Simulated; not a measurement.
**NaGdSe2: the effect of functional**

Crystal: NaGdSe2.

```
CELL_PARAMETERS angstrom
2.11280 1.21982 7.00331
-2.11280 1.21982 7.00331
0.00000 -2.43965 7.00331
ATOMIC_POSITIONS crystal
Gd 0.00000 0.00000 0.00000
Se 0.25547 0.25547 0.25547
Se 0.74453 0.74453 0.74453
Na 0.50000 0.50000 0.50000
```

The cell comes from a database or a generator and needn't be the stable form of this composition.

The cell isn't the ideal one: volume scaled by 1.04.

Alike in all runs:

| Item | Value |
| --- | --- |
| Program | unnamed code |
| Task | single point |
| Potentials or basis | built-in PAW |
| k mesh | 8 × 8 × 8 |
| Occupations | fermi-dirac, width 0.05 eV |
| Spin | collinear spin, ferromagnetic start |
| Starting moments | [7.0, 0.0, 0.0, 0.0] μB |

```csv
functional,cutoff,gap on the mesh (eV),pressure (GPa),largest force (eV/Å)
LDA,420 eV (not typed: the program's choice for these potentials),1.06,-4.9,0.47
PBEsol,420 eV (not typed: the program's choice for these potentials),1.19,-3.2,0.39
r2SCAN,500 eV (not typed: the program's choice for these potentials),?,?,?
```

Q: What does the run with functional r2SCAN give?

A: gap on the mesh 1.99 eV; pressure -1.9 GPa; largest force 0.22 eV/Å.

Caveats: spin-orbit coupling is left out, which moves the levels of the heavy elements; a cell with one magnetic atom can't hold antiferromagnetic order, which such compounds often take; without U or exact exchange the f levels are misplaced, which can shift volumes; the PAW data sets come from PBE, with cores solved anew for the run's functional, which leaves a small shift of forces and pressure; the magnetic or orbital state may not be the lowest (some runs).

A k mesh can miss the band edges.

Wall time of the runs with 4 atoms in the input: PBEsol single point, 39 s; LDA single point, 44 s; r2SCAN single point, 92 s. They ran on 2 threads of Intel Xeon at 2.5 GHz (Skylake/Cascade Lake). Launch command: `dft run input.yaml --threads 2 --pin off --max-ram 5632MiB --backend cpu --events-out ev --progress --plain --runs-dir out`. The times give a sense of scale, and aren't a controlled comparison. The hosts were shared, so the times are rough. The program was a development build.
